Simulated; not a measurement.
**TiAu: the effect of functional**

The system is TiAu.

```
CELL_PARAMETERS angstrom
3.27555 0.00000 0.00000
0.00000 3.27555 0.00000
0.00000 0.00000 3.27555
ATOMIC_POSITIONS crystal
Au 0.00000 0.00000 0.00000
Ti 0.50000 0.50000 0.50000
```

Measurements of this composition are mostly on another form, of space group No. 51.

The cell isn't the ideal one: volume scaled by 1.02.

Alike in all runs:

| Property | Result |
| --- | --- |
| Program | unnamed code |
| Task | single point |
| Potentials or basis | all-electron LAPW, scalar-relativistic |
| Cutoff | 241 eV (chosen from the basis error) |
| Basis error allowed | 0.001 eV/atom |
| k mesh | 8 × 8 × 8 |
| Occupations | fermi-dirac, width 0.05 eV |
| Spin | no spin polarisation |

Q: One run gave: pressure -7.5 GPa. Which functional did it use?
A. LDA
B. PBEsol
C. r2SCAN

A: B.

```csv
functional,pressure (GPa)
LDA,-11.6
PBEsol,-7.5
r2SCAN,-4.5
```

Timing: 3 timed runs behind this (inputs of 2 atoms) took 26 to 33 s of wall time each, on one thread of Intel Xeon at 2.5 GHz (Skylake/Cascade Lake). The hosts were shared with other jobs. The program was a development build.
